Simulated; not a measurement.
Structure: ZrNBr (started from an entry of an open crystallographic database), at its r2SCAN+rVV10 minimum. The symmetry is Pmmn (No. 59, orthorhombic); conventional cell a = 3.612 Å, b = 4.103 Å, c = 8.698 Å, 21.49 Å³ an atom. Around Zr lie 4 N at 2.14–2.15 Å and 2 Br at 2.76 Å; around Br lie 2 Zr at 2.76 Å; around N lie 4 Zr at 2.14–2.15 Å.

```cif
data_structure
_symmetry_space_group_name_H-M 'Pmmn:1'
_symmetry_Int_Tables_number 59
_cell_length_a 3.6116
_cell_length_b 4.1034
_cell_length_c 8.6985
_cell_angle_alpha 90.000
_cell_angle_beta 90.000
_cell_angle_gamma 90.000
_cell_volume 128.91
loop_
_atom_site_label
_atom_site_type_symbol
_atom_site_symmetry_multiplicity
_atom_site_Wyckoff_symbol
_atom_site_fract_x
_atom_site_fract_y
_atom_site_fract_z
_atom_site_occupancy
Zr1 Zr 2 b 0.00000 0.50000 0.10172 1
Br1 Br 2 a 0.50000 0.50000 0.34147 1
N1 N 2 a 0.50000 0.50000 0.96802 1
```

5 runs of a plane-wave code on this cell differ in the functional (and in the settings that go with it). Levels are in eV from each run's valence top; v1 is the last filled band, c1 the first empty one.

Run A, mean stress +2.0 GPa (compression positive):

| point | v4 | v3 | v2 | v1 | c1 | c2 |
| --- | --- | --- | --- | --- | --- | --- |
| Γ | -1.38 | -1.22 | -0.44 | 0.00 | 1.82 | 3.22 |
| X | -1.03 | -1.03 | -0.99 | -0.99 | 3.51 | 3.51 |
| S | -1.75 | -1.75 | -1.45 | -1.45 | 3.13 | 3.13 |
| Y | -1.79 | -1.79 | -1.02 | -1.02 | 2.86 | 2.86 |

Run B, mean stress -0.1 GPa (compression positive):

| point | v4 | v3 | v2 | v1 | c1 | c2 |
| --- | --- | --- | --- | --- | --- | --- |
| Γ | -1.51 | -1.35 | -0.49 | 0.00 | 2.88 | 4.40 |
| X | -1.14 | -1.14 | -1.12 | -1.12 | 4.67 | 4.67 |
| S | -1.94 | -1.94 | -1.58 | -1.58 | 4.25 | 4.25 |
| Y | -1.92 | -1.92 | -1.12 | -1.12 | 3.99 | 3.99 |

Run C, mean stress +0.9 GPa (compression positive):

| point | v4 | v3 | v2 | v1 | c1 | c2 |
| --- | --- | --- | --- | --- | --- | --- |
| Γ | -1.46 | -1.31 | -0.50 | 0.00 | 2.22 | 3.64 |
| X | -1.08 | -1.08 | -1.05 | -1.05 | 3.88 | 3.88 |
| S | -1.84 | -1.84 | -1.49 | -1.49 | 3.49 | 3.49 |
| Y | -1.84 | -1.84 | -1.10 | -1.10 | 3.24 | 3.24 |

Run D, mean stress +0.5 GPa (compression positive):

| point | v4 | v3 | v2 | v1 | c1 | c2 |
| --- | --- | --- | --- | --- | --- | --- |
| Γ | -1.50 | -1.33 | -0.48 | 0.00 | 3.03 | 4.53 |
| X | -1.12 | -1.12 | -1.10 | -1.10 | 4.81 | 4.81 |
| S | -1.91 | -1.91 | -1.56 | -1.56 | 4.40 | 4.40 |
| Y | -1.91 | -1.91 | -1.11 | -1.11 | 4.13 | 4.13 |

Run E, mean stress -0.1 GPa (compression positive):

| point | v4 | v3 | v2 | v1 | c1 | c2 |
| --- | --- | --- | --- | --- | --- | --- |
| Γ | -1.54 | -1.37 | -0.49 | 0.00 | 3.60 | 5.13 |
| X | -1.15 | -1.15 | -1.14 | -1.14 | 5.40 | 5.40 |
| S | -1.97 | -1.97 | -1.60 | -1.60 | 4.97 | 4.97 |
| Y | -1.95 | -1.95 | -1.14 | -1.14 | 4.72 | 4.72 |

**Question.** Match the runs to PBE, r2SCAN, HSE06, DDH-PBE0, PBE0.

**Answer.** A is PBE, B is HSE06, C is r2SCAN, D is DDH-PBE0, E is PBE0. In order of the gap: PBE 1.82, r2SCAN 2.22, HSE06 2.88, DDH-PBE0 3.03, PBE0 3.60 eV.

Spin-unpolarised throughout; all numbers are computed.

The runs are scalar-relativistic, without spin-orbit coupling.

The stress of a hybrid is loosely converged in these runs.

The meshes of the hybrids are coarse, so their gaps aren't converged to the digits shown.

Timing: 8 timed runs behind this (inputs of 6 atoms) needed 9.2 to 63 s of wall time each (median 37 s), on 2 threads of AMD EPYC 7R13 (Zen 3), plus one NVIDIA H100 GPU for 4 of the runs. For example: PBE band structure, 9.2 s on 2 threads; r2SCAN single point, 12 s on 2 threads; HSE06 single point, 36 s on one NVIDIA H100 GPU, with 2 threads; PBE0 single point, 38 s on one NVIDIA H100 GPU, with 2 threads; r2SCAN+rVV10 relaxation, 63 s on 2 threads. Launch command of the longest: `dft run input.yaml --threads 2 --pin off --max-ram 20275MiB --backend cpu --events-out ev --progress --plain --runs-dir out`. This isn't a like-for-like benchmark. The hosts were shared with other jobs. The program was a development build.
